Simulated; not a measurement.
An input for a plane-wave PAW code:

```yaml
crystal:
  lattice:
    - [-0.0120313524, 2.8485686056, 5.7687047234]
    - [2.81473073, 0.0283769262, 5.7486025507]
    - [2.8201500496, 2.8135796465, 0.0114208719]
  atoms:
    - { symbol: Eu, position: [0.0146653491, -0.023508699, -0.0212533211], spin: 7.62 }
    - { symbol: Fe, position: [0.7237409589, 0.7366611427, 0.7778815796], spin: -0.11 }
    - { symbol: Fe, position: [0.282338705, 0.2528047872, 0.1972614872], spin: -0.11 }
    - { symbol: As, position: [0.3391217407, 0.3839040028, 0.6568294164] }
    - { symbol: As, position: [0.6401332464, 0.6501387663, 0.3892808379] }
basis:
  ecutwfc: 420
  ecutrho_ratio: 4
kpoints:
  mp_grid: { grid: [6, 6, 6] }
hamiltonian:
  xc: pbe
  hubbard:
    sites:
      - { species: Eu, l: f, u_eff: 6.0, starting_ns: start.occupation_matrices }
    ns_hold: { iters: 6 }
scf:
  occupations: { method: gaussian, width: 0.05 }
  lower_state_search: "off"
output:
  forces: true
  stress: true
  eigenvalues: true
  populations: true
  hubbard: { sites: [{ species: Eu, l: f }] }
magnetization:
  spin_polarized: true
```

Launched as:
```sh
dft run input.yaml --threads 4 --pin off --max-ram 7168MiB --backend cpu --events-out ev --progress --plain --runs-dir out
```

The file start.occupation_matrices holds the open shells' occupation matrices from the run at the neighbouring geometry.

The chain of runs began from a cell as deposited in COD, expanded in volume. The relaxation changed the space group from Fmmm to I4/mmm (read at 0.02 Å), so the results may not describe the measured structure. The database's entry of this formula in the relaxed cell's space group, I4/mmm, not the entry of the start, has axes of 3.906 × 3.906 × 12.125 Å and 18.50 Å³/atom (2008), the relaxed one 3.966 × 3.966 × 11.275 Å and 17.74.

What will the run give?

Pressure 0.7 GPa, gap on the mesh zero (metallic), site spin moments Eu 6.88; Fe -0.08, -0.15 μB, largest force component 2.770 eV/Å (PBE+U, scalar-relativistic).

Output, machine lines left out:

```
Eu: projections on atomic orbitals take those of the free atom [Kr 4d10] 4f7 5s2 5p6 5d0 6s2, of charge +0.00 (hamiltonian.pseudopotentials.projection_atoms); the dataset's partial waves leave at most 1.0e-3 of an orbital's norm unspanned inside its sphere
Fe: projections on atomic orbitals take those of the free atom [Ne] 3s2 3p6 3d6 4s2, of charge +0.00 (hamiltonian.pseudopotentials.projection_atoms); the dataset's partial waves leave at most 1.1e-6 of an orbital's norm unspanned inside its sphere
As: projections on atomic orbitals take those of the free atom [Ar] 3d10 4s2 4p3, of charge +0.00 (hamiltonian.pseudopotentials.projection_atoms); the dataset's partial waves leave at most 1.7e-6 of an orbital's norm unspanned inside its sphere
hamiltonian.hubbard.sites[].starting_ns: atoms 0 take their starting occupation matrices from start.occupation_matrices, whose run converged
Pseudopotentials: kind: paw
Pseudopotential: Eu, paw, valence charge 17, recommended cutoff 420 eV (normal), Eu.paw
Pseudopotential: Fe, paw, valence charge 16, recommended cutoff 420 eV (normal), Fe.paw
Pseudopotential: As, paw, valence charge 15, recommended cutoff 420 eV (normal), As.paw
Crystal: 5 atoms, lattice volume = 91.507 Å³
Basis set: ecut = 420 eV, 1817 PW (Γ), exchange–correlation on 90×90×54 points (8 copies of the dense FFT grid, shifted against one another)
Bands: 53, of which v1, the nominal top of the filled ones, is band 40 counted from 1 (39 counted from 0)
Symmetry: 1 space group operations
Space group: P1 (ITA 1), of the structure as read, at distance tolerance 4.5e-5 Å
Magnetic group: BNS 1.1 (UNI 1), of the structure as read, at distance tolerance 4.5e-5 Å
k-points: 112 of 216 (time reversal used)
Initial density: superposition of atomic densities (chi_scale 0.1, normalization cell)
Starting moments: Σ|m| = 7.84 μB on 3 of 5 sites
Initial wavefunctions: pseudopotential atomic-orbital guess
Functional: x = pbe(κ = 0.804, μ = 0.21951), c = pbe(β = 0.06672)
```

```
SCF iter   1: F=—  HF=-27441.359638 eV  |F-HF|=—  |Δ(HF+E_count)|=         —  Δρ=2.07e-1 (↑2.07e-1 ↓1.61e-1)  dr2=2.03e1  dr2_m=2.58e1  M=7.059 μB ∫|m|=7.475 μB  β_m=1.00  ethr=3.10e-3  ⟨swp⟩=6.1  Hψ=39413  notcnv=0  defer=3
SCF iter   2: F=—  HF=-27434.450521 eV  |F-HF|=—  |Δ(HF+E_count)|=    6.91e0  Δρ=5.32e-2 (↑5.32e-2 ↓3.92e-2)  dr2=3.56e0  dr2_m=5.44e-1  M=6.954 μB ∫|m|=7.443 μB  β_m=1.00  ethr=3.10e-3  ⟨swp⟩=3.0  Hψ=28419  notcnv=0  defer=1405
SCF iter   3: F=—  HF=-27436.876651 eV  |F-HF|=—  |Δ(HF+E_count)|=    2.43e0  Δρ=2.29e-2 (↑2.29e-2 ↓1.49e-2)  dr2=2.48e0  dr2_m=4.91e-2  M=6.933 μB ∫|m|=7.327 μB  β_m=0.30  ethr=3.10e-3  ⟨swp⟩=2.7  Hψ=18540  notcnv=0  defer=1344
SCF iter   4: F=—  HF=-27438.833480 eV  |F-HF|=—  |Δ(HF+E_count)|=    1.96e0  Δρ=1.23e-2 (↑1.23e-2 ↓6.73e-3)  dr2=3.38e-1  dr2_m=2.80e-2  M=6.886 μB ∫|m|=7.325 μB  β_m=0.30  ethr=3.10e-3  ⟨swp⟩=2.9  Hψ=20171  notcnv=0  defer=1344
SCF iter   5: F=—  HF=-27440.272063 eV  |F-HF|=—  |Δ(HF+E_count)|=    1.44e0  Δρ=2.12e-2 (↑2.12e-2 ↓1.65e-2)  dr2=1.28e0  dr2_m=3.05e-2  M=6.930 μB ∫|m|=7.397 μB  β_m=0.30  ethr=4.28e-4  ⟨swp⟩=3.1  Hψ=23089  notcnv=0  defer=1323
SCF iter   6: F=—  HF=-27440.840912 eV  |F-HF|=—  |Δ(HF+E_count)|=   5.69e-1  Δρ=1.10e-2 (↑1.10e-2 ↓7.60e-3)  dr2=2.48e-1  dr2_m=1.46e-2  M=6.934 μB ∫|m|=7.390 μB  β_m=0.30  ethr=4.28e-4  ⟨swp⟩=2.5  Hψ=19959  notcnv=0  defer=1311
SCF iter   7: F=—  HF=-27440.999515 eV  |F-HF|=—  |Δ(HF+E_count)|=   1.59e-1  Δρ=4.38e-3 (↑4.32e-3 ↓4.38e-3)  dr2=3.03e-2  dr2_m=7.98e-3  M=6.913 μB ∫|m|=7.374 μB  β_m=0.30  ethr=3.14e-4  ⟨swp⟩=3.0  Hψ=19197  notcnv=0  defer=1305
Mixer restart at iter 7: flushing history
SCF iter   8: F=—  HF=-27441.131388 eV  |F-HF|=—  |Δ(HF+E_count)|=         —  Δρ=4.51e-3 (↑4.51e-3 ↓3.13e-3)  dr2=1.88e-2  dr2_m=8.97e-3  M=6.916 μB ∫|m|=7.365 μB  β_m=0.30  ethr=3.84e-5  ⟨swp⟩=2.5  Hψ=21999  notcnv=0  defer=1304
Mixer restart at iter 8: flushing history
...
SCF iter  25: F=—  HF=-27441.241133 eV  |F-HF|=—  |Δ(HF+E_count)|=   9.94e-7  Δρ=4.89e-5 (↑4.89e-5 ↓2.72e-5)  dr2=5.23e-6  dr2_m=3.00e-7  M=6.890 μB ∫|m|=7.468 μB  β_m=0.99  ethr=7.47e-9  ⟨swp⟩=2.2  Hψ=16493  notcnv=0  defer=1200
SCF iter  26: F=—  HF=-27441.241132 eV  |F-HF|=—  |Δ(HF+E_count)|=   1.20e-7  Δρ=2.85e-5 (↑2.85e-5 ↓2.13e-5)  dr2=1.62e-6  dr2_m=5.83e-8  M=6.889 μB ∫|m|=7.470 μB  β_m=0.83  ethr=6.62e-9  ⟨swp⟩=2.0  Hψ=13950  notcnv=0  defer=1200
SCF iter  27: F=—  HF=-27441.241132 eV  |F-HF|=—  |Δ(HF+E_count)|=   2.31e-7  Δρ=1.42e-5 (↑1.42e-5 ↓1.32e-5)  dr2=6.83e-7  dr2_m=2.21e-8  M=6.889 μB ∫|m|=7.469 μB  β_m=0.92  ethr=2.05e-9  ⟨swp⟩=2.0  Hψ=12390  notcnv=0  defer=1200
SCF iter  28: F=-27441.241132 eV  HF=-27441.241132 eV  |F-HF|=2.54e-8  |Δ(HF+E_count)|=   1.83e-8  Δρ=6.62e-6 (↑6.62e-6 ↓5.66e-6)  dr2=3.93e-8  dr2_m=2.45e-8  M=6.889 μB ∫|m|=7.469 μB  ethr=1.27e-10  ⟨swp⟩=12.5  Hψ=61010  notcnv=0
```

```
The SCF converged. Along the directions that its mixing steps explored, a Ritz value of the dielectric operator 1 − χ₀K read negative at each of the last 4 readings (its real part and the size of its imaginary part sum to between -0.10 and -0.10).
SCF 1 converged in 28 iterations: F = -27441.241132 eV  dr2 = 3.93e-8
No search for a lower state was made along the close's negative reading: the deck asks for none (scf.lower_state_search: off) (following: asked_to_warn; scf.lower_state_search in the input reference).
SCF converged after 28 iterations
Magnetization: 6.8892 μB (42.9446 up, 36.0554 down)
Absolute magnetization: 7.4675 μB (∫|ρ↑−ρ↓|, with the PAW one-centre terms)
Per-site moments (μB) at R_I (Å): [(6.88410, 1.23902), (-0.07744, 0.87887), (-0.15453, 0.85813), (-0.00888, 0.85813), (-0.00877, 0.87887)]
Free energy (F): -27441.241132 eV
E sigma→0 (E₀):  -27441.239191 eV
Entropy (-TS):   -0.003883 eV (-0.777 meV/atom)
Fermi energy:    13.927287 eV
--- Per-component energies (eV) ---
  E_band       = -891.364616
  E_kinetic    = 1270.980268
  E_local      = -10811.377244  (includes V_loc(G=0)·N_el)
  E_nonlocal   = -424.867399
  E_hartree    = 5063.797287
  E_xc         = -573.823641
  E_vxc        = -668.438448  (∫ρ·V_xc dr)
  E_hubbard    = 0.171370  (on-site DFT+U / exact-exchange correction)
  E_vhub       = -20.568662  (the Hubbard potential's part of the band-sum identity)
  E_paw        = -12796.299619  (= ΣΔE_a)
  E_vpaw       = -364.677553  (= ΣTr[D̂ρ^β])
  E_aug_tail   = 0.001686  (compensation charges beyond the density's cutoff)
  E_ewald      = -9169.819958
  E_smearing   = -0.003883  (= −TS)
--- Specified on-site occupations, and those of the state reported ---
  electrons in the specified blocks: 6.9717 specified, 6.9705 found
  site 0 (l=f) ↑: largest change of an orbital's occupation 0.0020; electrons 6.9575 specified, 6.9565 found; spectral distance 0.0020
  site 0 (l=f) ↓: largest change of an orbital's occupation 0.0005; electrons 0.0142 specified, 0.0140 found; spectral distance 0.0004
--- Forces (eV/Å), atoms counted from 1 ---
  atom   1  Eu     0.70990064     0.17263341     0.20330804
  atom   2  Fe     0.77229734     1.11236461     2.23525552
  atom   3  Fe     2.77032827     2.05135133    -2.16982473
  atom   4  As    -2.48994283    -2.05061330    -0.03442272
  atom   5  As    -1.76258978    -1.28572807    -0.23429846
--- Stress (GPa, compression-positive) ---
        1.468595       6.846028      -0.701268
        6.846030       1.492544      -2.305909
       -0.701253      -2.305913      -0.959352
  P = ⅓ Tr σ = 0.6673 GPa (6.673 kbar)
--- Löwdin populations: 5 sites ---
  site symbol       q [e]    m [muB]
     0     Eu     17.0240     7.1601
     1     Fe     15.6586    -0.0826
     2     Fe     15.6658    -0.1684
     3     As     15.1096    -0.0170
     4     As     15.1207    -0.0155
--- Occupation matrices: 1 shell (run DFT+U table (all-electron-ortho-atomic); ε = 1.24e-4) ---
  Eu0 f_4F up     Tr n = 6.9565  λ = 0.989 0.992 0.993 0.995 0.995 0.996 0.997
  Eu0 f_4F dn     Tr n = 0.0140  λ = 0.001 0.001 0.002 0.002 0.002 0.002 0.003
```

Run time: 88 s on 4 threads of Arm Neoverse V2, with other jobs on the host, peak memory 1.2 GiB.

Total energies depend on the potentials used, so only differences within one code and one set of settings carry meaning.

For elements this heavy, spin–orbit coupling would shift levels and gaps; it isn't included here. The program flagged that the electronic state may be a saddle point and not a minimum. Site moments are of spin, integrated over atomic spheres.
